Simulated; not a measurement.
Single run: Ce3Ni2B2N3

input.yaml:

```yaml
crystal:
  lattice:
    - [0.0, 3.55741, 0.0]
    - [3.55741, 0.0, 0.0]
    - [1.778705, 1.778705, -10.072722]
  atoms:
    - { symbol: B, position: [0.19767, 0.19767, 0.60466] }
    - { symbol: B, position: [0.80233, 0.80233, 0.39534] }
    - { symbol: "N", position: [0.11431, 0.11431, 0.77138] }
    - { symbol: "N", position: [0.88569, 0.88569, 0.22862] }
    - { symbol: Ce, position: [0.37306, 0.37306, 0.25388] }
    - { symbol: Ce, position: [0.62694, 0.62694, 0.74612] }
    - { symbol: "N", position: [0.5, 0.5, 0.0] }
    - { symbol: Ce, position: [0.0, 0.0, 0.0] }
    - { symbol: Ni, position: [0.25, 0.75, 0.5] }
    - { symbol: Ni, position: [0.75, 0.25, 0.5] }
  symmetry: { tolerance: 0.0003 }
kpoints:
  mp_grid: { grid: [5, 5, 5], shift: [0, 0, 0] }
magnetization:
  spin_polarized: false
scf:
  occupations: { method: fermi_dirac }
  max_iter: 2
hamiltonian:
  pseudopotentials: { kind: paw }
  xc: r2scan
basis:
  ecutwfc: 500
output:
  forces: true
  stress: true
  eigenvalues: true
```

Launch command:

```bash
dft run input.yaml --threads 1 --pin off --max-ram 2560MiB --backend cpu --events-out ev --progress --plain --runs-dir out
```

Origin of the cell: a database entry, scaled a little.

The smearing width isn't typed, so it takes its default of 0.1 eV.

Output (shortened):

```
band count auto-derived: 74 (N_el = 93.0; filled up to band 47; 57 by the electrons, moments and atoms)
Pseudopotentials: kind: paw
Pseudopotential: B, paw, valence charge 3, recommended cutoff 500 eV (meta_gga), B.paw
Pseudopotential: N, paw, valence charge 5, recommended cutoff 500 eV (meta_gga), N.paw
Pseudopotential: Ce, paw, valence charge 12, recommended cutoff 500 eV (meta_gga), Ce.paw
Pseudopotential: Ni, paw, valence charge 18, recommended cutoff 500 eV (meta_gga), Ni.paw
Functional definition: r2SCAN
  exchange = r2scan_x(k0 = k0, k1 = k1, a1 = a1)
  correlation = r2scan_c
Crystal: 10 atoms, lattice volume = 127.472 Å³
Basis set: ecut = 500 eV, 3265 PW (Γ), exchange–correlation on 108×108×320 points (64 copies of the dense FFT grid, shifted against one another)
[… 16 lines left out …]
Initial density: superposition of atomic densities (chi_scale 0.1, normalization cell, long waves kept (reshape's long-wave potential 0.06 eV rms))
Functional: x = r2scan, c = r2scan; τ floored in thin density (d = 2e-4 eV/Å³)
SCF iter   1: F=—  HF=-32959.932682 eV  Δρ=2.23e-1  dr2=1.25e2  dr2_τ=9.88e-1
SCF iter   2: F=—  HF=-32945.595027 eV  Δρ=1.93e-1  dr2=3.92e1  dr2_τ=9.32e-1
Error: did not converge after 2 iterations: dr2 = 3.92e1 (threshold 1.00e-7), under the density mixer `msr1`, which `scf.mixing.algorithm: auto` chose by the deck's other keys (type `scf.mixing.algorithm: msr1` to keep it); […]
Mixer restart at iter 2: flushing history
```

Q: What went wrong?

A: It holds too few SCF iterations: `scf.max_iter` typed as 2. No converged result was reached.

It ran for 50 s of wall time on 1 CPU thread(s) of a shared host, from the program's own first density.
